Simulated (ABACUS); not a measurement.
# GaAs (P6_3mc) in ABACUS: equation of state

How stiff is GaAs in PBEsol, and what volume does it want? The cell is scaled to several volumes.

All numbers are computed with ABACUS 3.10.1; they aren't measurements. Logs are shortened: lines on timing, memory, paths and dates and some standing lists are left out, and cuts for length are marked.

## (1) The structure

The structure is hexagonal, space group P6_3mc (No. 186). Conventional cell: a = 3.994 Å, b = 3.994 Å, c = 6.586 Å, α = 90.00°, β = 90.00°, γ = 120.00°. Around As (site symmetry 3m) lie 4 Ga at 2.45 to 2.46 Å. Around Ga (site symmetry 3m) lie 4 As at 2.45 to 2.46 Å.

Measurements of this composition are mostly on another form, of space group No. 216.

## (2) Equation of state, PBEsol, 21.38 Å³/atom (volume scaled by 0.94)

INPUT reads:

```
INPUT_PARAMETERS
suffix              GaAs
calculation         scf
basis_type          pw
pseudo_dir          ./
symmetry            1
dft_functional      pbesol
ecutwfc             84
pseudo_rcut         7
nspin               1
nbands              34
ks_solver           dav
smearing_method     fd
smearing_sigma      0.00367493
scf_thr             1e-08
scf_nmax            100
mixing_type         broyden
mixing_beta         0.7
cal_force           1
cal_stress          1
kpar                4
```

STRU reads:

```
ATOMIC_SPECIES
As 74.9216 As.upf
Ga 69.7230 Ga.upf

LATTICE_CONSTANT
1.8897261246

LATTICE_VECTORS
3.9120657221 0.0000000000 0.0000000000
-1.9560328610 3.3879482966 0.0000000000
0.0000000000 0.0000000000 6.4516610730

ATOMIC_POSITIONS
Direct

As
0.0
2
0.6666666667 0.3333333333 0.8740159000 1 1 1
0.3333333333 0.6666666667 0.3740159000 1 1 1

Ga
0.0
2
0.6666666667 0.3333333333 0.4999841000 1 1 1
0.3333333333 0.6666666667 0.9999841000 1 1 1
```

KPT reads:

```
K_POINTS
0
Gamma
8 8 4 0 0 0
```

Potentials or basis: PseudoDojo NC SR 0.4.1 PBEsol standard, plane waves.

On the command line:

```console
OMP_NUM_THREADS=1 mpirun -np 4 abacus > log
```

running log:

```text
ABACUS v3.10.1

               Atomic-orbital Based Ab-initio Computation at UStc

 ------------------------------------------------------------------------------------

 READING GENERAL INFORMATION
                           global_out_dir = OUT.GaAs/
                           global_in_card = INPUT
                               pseudo_dir = ./
                              orbital_dir =
                                    DSIZE = 4
                                    GSIZE = 1

 READING UNITCELL INFORMATION
                                    ntype = 2
                  lattice constant (Bohr) = 1.88973
              lattice constant (Angstrom) = 1

 READING ATOM TYPE 1
                               atom label = As
                      L=0, number of zeta = 1
                      L=1, number of zeta = 1
                      L=2, number of zeta = 1
             number of atom for this type = 2

 READING ATOM TYPE 2
                               atom label = Ga
                      L=0, number of zeta = 1
                      L=1, number of zeta = 1
                      L=2, number of zeta = 1
             number of atom for this type = 2

                        TOTAL ATOM NUMBER = 4
DIRECT COORDINATES
    atom                   x                   y                   z     mag                  vx                  vy                  vz
taud_As1            0.6666666667        0.3333333333        0.8740159000  0.0000        0.0000000000        0.0000000000        0.0000000000
taud_As2            0.3333333333        0.6666666667        0.3740159000  0.0000        0.0000000000        0.0000000000        0.0000000000
taud_Ga1            0.6666666667        0.3333333333        0.4999841000  0.0000        0.0000000000        0.0000000000        0.0000000000
taud_Ga2            0.3333333333        0.6666666667        0.9999841000  0.0000        0.0000000000        0.0000000000        0.0000000000

                          Volume (Bohr^3) = 577.047
                             Volume (A^3) = 85.5094

 Lattice vectors: (Cartesian coordinate: in unit of a_0)
             +3.91207                  +0                  +0
             -1.95603            +3.38795                  +0
                   +0                  +0            +6.45166
 Reciprocal vectors: (Cartesian coordinate: in unit of 2 pi/a_0)
            +0.255619           +0.147582                  -0
                   -0           +0.295164                  -0
                   +0                  -0           +0.154999
 The esolver type has been set to : ksdft_pw

                PAO radial cut off (Bohr) = 7

 Read in pseudopotential file is As.upf
                     pseudopotential type = NC
          exchange-correlation functional = PBESOL
                 nonlocal core correction = 1
                        valence electrons = 15
                                     lmax = 2
                           number of zeta = 3
                     number of projectors = 6
                           L of projector = 0
[... 5 lines left out ...]
                PAO radial cut off (Bohr) = 7

 Read in pseudopotential file is Ga.upf
                     pseudopotential type = NC
          exchange-correlation functional = PBESOL
                 nonlocal core correction = 1
                        valence electrons = 13
                                     lmax = 2
                           number of zeta = 3
                     number of projectors = 6
                           L of projector = 0
                           L of projector = 0
                           L of projector = 1
                           L of projector = 1
                           L of projector = 2
                           L of projector = 2
     initial pseudo atomic orbital number = 36

 SETUP THE ELECTRONS NUMBER
            electron number of element As = 15
      total electron number of element As = 30
            electron number of element Ga = 13
      total electron number of element Ga = 26
            AUTOSET number of electrons:  = 56
                           occupied bands = 28
                                   NBANDS = 34
                                   NLOCAL = 36

%%%%%%%%%%%%%%%%%%%%%%%%%%%%%%%%%%%%%%%%%%%%%%%%%%%%%%%%%%%%%%%%%%%%%%%%%%%%%%%%%%%%%%%%%%%%%%%%%%%%%%%%%%
 Warning: the number of valence electrons in pseudopotential > 5 for As: [Ar] 3d10 4s2 4p3
 Warning: the number of valence electrons in pseudopotential > 3 for Ga: [Ar] 3d10 4s2 4p1
 Pseudopotentials with additional electrons can yield (more) accurate outcomes, but may be less efficient.
 If you're confident that your chosen pseudopotential is appropriate, you can safely ignore this warning.
%%%%%%%%%%%%%%%%%%%%%%%%%%%%%%%%%%%%%%%%%%%%%%%%%%%%%%%%%%%%%%%%%%%%%%%%%%%%%%%%%%%%%%%%%%%%%%%%%%%%%%%%%%

 SETUP THE PLANE WAVE BASIS
 energy cutoff for charge/potential (unit:Ry) = 336
            fft grid for charge/potential = [ 45, 45, 72 ]
                        fft grid division = [ 1, 1, 1 ]
        big fft grid for charge/potential = [ 45, 45, 72 ]
                                     nbxx = 145800
                                     nrxx = 145800
[... 75 lines left out ...]
                                    ibrav = 4
                       right hand lattice = 1
(for k-lattice: )
                             BRAVAIS TYPE = 4
                     BRAVAIS LATTICE NAME = 04. Hexagonal cell
                                    ibrav = 4
                       right hand lattice = 1
                        ROTATION MATRICES = 24
                               nkstot_ibz = 30
K-POINTS REDUCTION ACCORDING TO SYMMETRY
     IBZ    DIRECT_X    DIRECT_Y    DIRECT_Z  WEIGHT  ibz2bz
       1  0.00000000  0.00000000  0.00000000  0.0039       0
       2 -0.12500000  0.12500000  0.00000000  0.0234       1
       3 -0.25000000  0.25000000  0.00000000  0.0234       2
       4 -0.37500000  0.37500000  0.00000000  0.0234       3
       5  0.50000000  0.50000000  0.00000000  0.0117       4
       6 -0.12500000  0.25000000  0.00000000  0.0234       9
[... 22 lines left out ...]
      29  0.50000000  0.25000000  0.50000000  0.0234     146
      30  0.37500000  0.37500000  0.50000000  0.0234     147

                               nkstot now = 30
[... K-POINTS DIRECT COORDINATES: 30 rows ...]

           k-point number in this process = 8
       minimum distributed K point number = 7
[... stars of the k points ...]

[... K-POINTS CARTESIAN COORDINATES: 8 rows ...]

[... K-POINTS DIRECT COORDINATES: 8 rows ...]

 SETUP PLANE WAVES FOR WAVE FUNCTIONS
     energy cutoff for wavefunc (unit:Ry) = 84
              fft grid for wave functions = [ 45, 45, 72 ]
                    number of plane waves = 9837
                         number of sticks = 379

 PARALLEL PW FOR WAVE FUNCTIONS
     PROC   COLUMNS(POT)             PW
        1            379           9837
 --------------- sum -------------------
        1            379           9837

 SETUP NONLOCAL PSEUDOPOTENTIALS IN PLANE WAVE BASIS
 As non-local projectors:
 projector 1 L=0
 projector 2 L=0
 projector 3 L=1
 projector 4 L=1
 projector 5 L=2
 projector 6 L=2
 Ga non-local projectors:
 projector 1 L=0
 projector 2 L=0
 projector 3 L=1
 projector 4 L=1
 projector 5 L=2
 projector 6 L=2
      TOTAL NUMBER OF NONLOCAL PROJECTORS = 72

 Init Non-Local PseudoPotential table :
 Init Non-Local-Pseudopotential done.

                                     npwx = 7523

 Make real space PAO into reciprocal space.
       max mesh points in Pseudopotential = 701
     dq(describe PAO in reciprocal space) = 0.01
                                    max q = 1104

 number of pseudo atomic orbitals for As is 3
WARNING: norm of atomic wavefunction # 2 of atomic type As is 0.99998, renormalized
WARNING: norm of atomic wavefunction # 3 of atomic type As is 0.998504, renormalized

 number of pseudo atomic orbitals for Ga is 3
WARNING: norm of atomic wavefunction # 2 of atomic type Ga is 0.999668, renormalized
WARNING: norm of atomic wavefunction # 3 of atomic type Ga is 0.985171, renormalized

 -------------------------------------------
 SELF-CONSISTENT
 -------------------------------------------
                                 init_chg = atomic

 PW ALGORITHM --------------- ION=   1  ELEC=   1--------------------------------

 Notice: Threshold on eigenvalues was too large.
 hsover_error=0.56 > DRHO=0.105677
 Origin diag ethr = 0.01
 New diag ethr = 0.000188709

 Density error is 0.106243402125
                          Error Threshold = 0.000188709088668
----------------------------------------------------------
     Energy           Rydberg                 eV
----------------------------------------------------------
 E_KohnSham     -729.2030419176      -9921.3163690121
 E_Harris       -729.0834784348      -9919.6896243738
 E_Fermi        0.7116866938         9.6829942269
----------------------------------------------------------
[... 63 lines left out ...]
 Density error is 8.71295322407e-09
                          Error Threshold = 3.91877592427e-10
----------------------------------------------------------
     Energy           Rydberg                 eV
----------------------------------------------------------
 E_KohnSham     -729.2213952597      -9921.5660790419
 E_KS(sigma->0) -729.2213950851      -9921.5660766659
 E_Harris       -729.2209707737      -9921.5603036142
 E_band         -41.2457717489       -561.1775141930
 E_one_elec     -373.8464430374      -5086.4418023413
 E_Hartree      225.2040254721       3064.0579589570
 E_xc           -177.0549910463      -2408.9567375688
 E_Ewald        -403.5239862987      -5490.2254933368
 E_entropy(-TS) -0.0000003493        -0.0000047520
 E_descf        0.0000000000         0.0000000000
 E_exx          0.0000000000         0.0000000000
 E_Fermi        0.7335785448         9.9808481393
----------------------------------------------------------

 charge density convergence is achieved
 final etot is -9921.566079 eV
 EFERMI = 9.9808481393 eV

 STATE ENERGY(eV) AND OCCUPATIONS    NSPIN == 1
 1/8 kpoint (Cartesian) = 0.0000 0.0000 0.0000 (7523 pws)
       1       -25.8307     0.00781250
       2       -25.8304     0.00781250
       3       -25.8266     0.00781250
       4       -25.8266     0.00781250
       5       -25.8260     0.00781250
       6       -25.8260     0.00781250
[... 206 lines left out ...]
      33        14.3950    2.13832e-40
      34        14.9748    1.96989e-45

[... levels at 2 further k points ...]

------------------------------------------------------------------------------------------
 TOTAL-FORCE (eV/Angstrom)
------------------------------------------------------------------------------------------
                       As1         0.0000000000         0.0000000000        -0.0302707226
                       As2         0.0000000000         0.0000000000        -0.0302707226
                       Ga1         0.0000000000         0.0000000000         0.0302707226
                       Ga2         0.0000000000         0.0000000000         0.0302707226
------------------------------------------------------------------------------------------

----------------------------------------------------------------
 TOTAL-STRESS (KBAR)
----------------------------------------------------------------
        46.5238740913        -0.0000000007         0.0000000000
        -0.0000000007        46.5238740917        -0.0000000000
         0.0000000000        -0.0000000000        45.3265548875
----------------------------------------------------------------
 TOTAL-PRESSURE: 46.124768 KBAR

 --------------------------------------------
 !FINAL_ETOT_IS -9921.5660790419478872 eV
 --------------------------------------------
```

Wall time 41 s (4 MPI ranks of Intel Xeon Platinum 8259CL at 2.50GHz (Skylake/Cascade Lake), shared host); peak memory 0.72 GiB.

What came out:

```yaml
Free_energy: -9921.5661 eV
Pressure: 4.6 GPa
Largest_force: 0.030 eV/Å
Band_gap_on_the_k_mesh: 0.78 eV, direct
```

## (3) Equation of state, PBEsol, 21.83 Å³/atom (volume scaled by 0.96)

INPUT is that of step 2.

Changes to STRU since step 2:

```diff
@@ -8,5 +8,5 @@
 LATTICE_VECTORS
-3.9120657221 0.0000000000 0.0000000000
--1.9560328610 3.3879482966 0.0000000000
-0.0000000000 0.0000000000 6.4516610730
+3.9396163884 0.0000000000 0.0000000000
+-1.9698081942 3.4118078735 0.0000000000
+0.0000000000 0.0000000000 6.4970968029
```

KPT is that of step 2.

Potentials or basis: PseudoDojo NC SR 0.4.1 PBEsol standard, plane waves.

On the command line:

```console
OMP_NUM_THREADS=1 mpirun -np 4 abacus > log
```

Run time: 48 s. Hardware: 4 MPI ranks of Intel Xeon Platinum 8259CL at 2.50GHz (Skylake/Cascade Lake), shared host; peak memory 0.72 GiB.

It converged, with:

- Free energy: -9921.6082 eV
- Pressure: 2.8 GPa
- Largest force: 0.022 eV/Å
- Band gap on the k mesh: 0.70 eV, direct

## (4) Equation of state, PBEsol, 22.29 Å³/atom (volume scaled by 0.98)

INPUT is that of step 3.

Changes to STRU since step 3:

```diff
@@ -8,5 +8,5 @@
 LATTICE_VECTORS
-3.9396163884 0.0000000000 0.0000000000
--1.9698081942 3.4118078735 0.0000000000
-0.0000000000 0.0000000000 6.4970968029
+3.9667870152 0.0000000000 0.0000000000
+-1.9833935076 3.4353383265 0.0000000000
+0.0000000000 0.0000000000 6.5419057830
```

KPT is that of step 3.

On the command line:

```console
OMP_NUM_THREADS=1 mpirun -np 4 abacus > log
```

Run time: 53 s. Hardware: 4 MPI ranks of Intel Xeon Platinum 8259CL at 2.50GHz (Skylake/Cascade Lake), shared host; peak memory 0.76 GiB.

It converged, with:

```yaml
Free_energy: -9921.6309 eV
Pressure: 1.2 GPa
Largest_force: 0.014 eV/Å
Band_gap_on_the_k_mesh: 0.55 eV, direct
```

## (5) Equation of state, PBEsol, 22.74 Å³/atom

INPUT is that of step 4.

Changes to STRU since step 4:

```diff
@@ -8,5 +8,5 @@
 LATTICE_VECTORS
-3.9667870152 0.0000000000 0.0000000000
--1.9833935076 3.4353383265 0.0000000000
-0.0000000000 0.0000000000 6.5419057830
+3.9935904432 0.0000000000 0.0000000000
+-1.9967952216 3.4585507761 0.0000000000
+0.0000000000 0.0000000000 6.5861091900
```

KPT is that of step 4.

On the command line:

```console
OMP_NUM_THREADS=1 mpirun -np 4 abacus > log
```

Wall time 54 s (4 MPI ranks of Intel Xeon Platinum 8259CL at 2.50GHz (Skylake/Cascade Lake), shared host); peak memory 0.8 GiB.

It converged, with:

* Free energy: -9921.6362 eV
* Pressure: -0.2 GPa
* Largest force: 0.006 eV/Å
* Band gap on the k mesh: 0.40 eV, direct

## (6) Equation of state, PBEsol, 23.20 Å³/atom (volume scaled by 1.02)

INPUT is that of step 5.

Changes to STRU since step 5:

```diff
@@ -8,5 +8,5 @@
 LATTICE_VECTORS
-3.9935904432 0.0000000000 0.0000000000
--1.9967952216 3.4585507761 0.0000000000
-0.0000000000 0.0000000000 6.5861091900
+4.0200388328 0.0000000000 0.0000000000
+-2.0100194164 3.4814557534 0.0000000000
+0.0000000000 0.0000000000 6.6297270783
```

KPT is that of step 5.

Potentials or basis: PseudoDojo NC SR 0.4.1 PBEsol standard, plane waves.

On the command line:

```console
OMP_NUM_THREADS=1 mpirun -np 4 abacus > log
```

Wall time 56 s (4 MPI ranks of Intel Xeon Platinum 8259CL at 2.50GHz (Skylake/Cascade Lake), shared host); peak memory 0.84 GiB.

Results (log left out):

```
Free energy            : -9921.6262 eV
Pressure               : -1.5 GPa
Band gap on the k mesh : 0.25 eV, direct
```

## (7) Equation of state, PBEsol, 23.65 Å³/atom (volume scaled by 1.04)

INPUT is that of step 6.

Changes to STRU since step 6:

```diff
@@ -8,5 +8,5 @@
 LATTICE_VECTORS
-4.0200388328 0.0000000000 0.0000000000
--2.0100194164 3.4814557534 0.0000000000
-0.0000000000 0.0000000000 6.6297270783
+4.0461437125 0.0000000000 0.0000000000
+-2.0230718563 3.5040632424 0.0000000000
+0.0000000000 0.0000000000 6.6727784604
```

KPT is that of step 6.

On the command line:

```console
OMP_NUM_THREADS=1 mpirun -np 4 abacus > log
```

It took 56 s on 4 MPI ranks of Intel Xeon Platinum 8259CL at 2.50GHz (Skylake/Cascade Lake), shared host; peak memory 0.84 GiB.

It converged, with:

| Item | Value |
| --- | --- |
| Free energy | -9921.6025 eV |
| Pressure | -2.7 GPa |
| Largest force | 0.005 eV/Å |
| Band gap on the k mesh | 0.12 eV, direct |

## (8) Equation of state, PBEsol, 24.11 Å³/atom (volume scaled by 1.06)

INPUT is that of step 7.

Changes to STRU since step 7:

```diff
@@ -8,5 +8,5 @@
 LATTICE_VECTORS
-4.0461437125 0.0000000000 0.0000000000
--2.0230718563 3.5040632424 0.0000000000
-0.0000000000 0.0000000000 6.6727784604
+4.0719160234 0.0000000000 0.0000000000
+-2.0359580117 3.5263827183 0.0000000000
+0.0000000000 0.0000000000 6.7152813800
```

KPT is that of step 7.

On the command line:

```console
OMP_NUM_THREADS=1 mpirun -np 4 abacus > log
```

Run time: 56 s. Hardware: 4 MPI ranks of Intel Xeon Platinum 8259CL at 2.50GHz (Skylake/Cascade Lake), shared host; peak memory 0.76 GiB.

Results (log left out):

- Free energy: -9921.5668 eV
- Pressure: -3.6 GPa
- Largest force: 0.008 eV/Å
- Band gap on the k mesh: none (metal or under the smearing width)

## (9) Equation of state, PBEsol

Potentials or basis: PseudoDojo NC SR 0.4.1 PBEsol standard, plane waves.

No new run: the results of the series are fitted here.

Results:

* Equilibrium volume: 22.66 Å³/atom
* Bulk modulus at fixed shape and positions: 69 GPa
* Pressure derivative of the bulk modulus: 4.9

Energy against volume, from the lowest point:
```tsv
volume (Å³/atom)	energy (meV/atom)
21.377	17.54
21.832	7.01
22.287	1.34
22.742	0.00
23.197	2.51
23.652	8.44
24.106	17.37
```

Caveat: the cell was scaled at fixed shape and fractional positions, which overstates the stiffness of a crystal with free parameters, most of all of layers and chains.
